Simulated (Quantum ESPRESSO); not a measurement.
The system is SrFeO3.

```xyz
5
Lattice="3.8288 0.0000 0.0000 0.0000 3.8288 0.0000 0.0000 0.0000 3.8288" Properties=species:S:1:pos:R:3 pbc="T T T"
Sr    0.0000    0.0000    0.0000
Fe    1.9144    1.9144    1.9144
O     1.9144    1.9144    0.0000
O     1.9144    0.0000    1.9144
O     0.0000    1.9144    1.9144
```

The cell is a database's computed one.

Base run:

- Program: Quantum ESPRESSO 7.5
- Functional: PBEsol
- Potentials or basis: GBRV 1.5 PBEsol
- Cutoff: 762 eV
- Density cutoff: 6095 eV
- k mesh: 5 × 5 × 5
- Occupations: fermi-dirac, width 0.05 eV
- Spin: collinear spin, ferromagnetic start
- Starting moments: [0.0, 3.0, 0.0, 0.0, 0.0] μB

Its results: band gap on the k mesh none (metal or under the smearing width); pressure -6.5 GPa; net moment 3.15 μB per cell; site moments Sr +0.01; Fe +2.50; O +0.12 μB.

Problem. The run is repeated on the same cell with these changes: k mesh from 5 × 5 × 5 to 7 × 7 × 7; hubbard projectors from atomic to none. What comes out?

Solution. Band gap on the k mesh none (metal or under the smearing width); pressure -4.5 GPa; net moment 3.60 μB per cell; site moments Sr +0.01; Fe +2.77; O +0.16 μB.

Caveats: a cell with one magnetic atom can't hold antiferromagnetic order, which such compounds often take; semilocal functionals often make such compounds metallic where correlation or magnetic order opens a gap, which also shifts bond lengths; some levels on the path didn't converge (some runs).

Not every run made on this cell is shown here.

Wall times with 5 atoms in the input: PBEsol single point, 80 s on 2 MPI ranks of AMD EPYC (Zen 3); PBEsol band structure, 2.7 min on 2 MPI ranks of Arm Neoverse V1. The times give a sense of scale, and aren't a controlled comparison. The hosts were shared with other jobs, which can slow a run.
